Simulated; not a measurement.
## Strain response of ScS

These are results of an electronic-structure code, DFT PBE, scalar-relativistic, plane waves, PAW, not measurements. (420 eV cutoff, 12×12×8 k-mesh, Gaussian smearing of 0.10 eV, no spin polarisation)

The relaxed crystal:

```
CELL_PARAMETERS angstrom
2.60896 2.60896 0.00000
-2.60896 2.60896 0.00000
0.00000 0.00000 5.21792
ATOMIC_POSITIONS crystal
Sc 0.50000 0.50000 0.00000
Sc 0.00000 0.00000 0.50000
S 0.00000 0.00000 0.00000
S 0.50000 0.50000 0.50000
```

Deformation: all cell vectors scaled alike, the atoms relaxed, all within the symmetry that the strain leaves. Energies are extrapolated to zero smearing.

| strain (%) | ΔE (meV/atom) | a (Å) | b (Å) | c (Å) |
| --- | --- | --- | --- | --- |
| -4.5 | 116.1 | 3.524 | 3.524 | 4.983 |
| -3.0 | 48.8 | 3.579 | 3.579 | 5.061 |
| -1.5 | 11.5 | 3.634 | 3.634 | 5.140 |
| +0.0 | 0.0 | 3.690 | 3.690 | 5.218 |
| +1.5 | 10.9 | 3.745 | 3.745 | 5.296 |
| +3.0 | 41.0 | 3.800 | 3.800 | 5.374 |
| +4.5 | 87.7 | 3.856 | 3.856 | 5.453 |

(1) What stiffness (1/V) d²E/dε² at zero strain does a cubic fit over all points give?

Results:

(1) A cubic fit gives (1/V) d²E/dε² = 909 GPa at zero strain (nine times the bulk modulus at fixed shape).

Timing: 7 of the runs behind this (PBE single point; inputs of 4 atoms) needed 5.8 to 7.8 s of wall time each (median 6.7 s), on one thread (processor not recorded). The program was a development build.
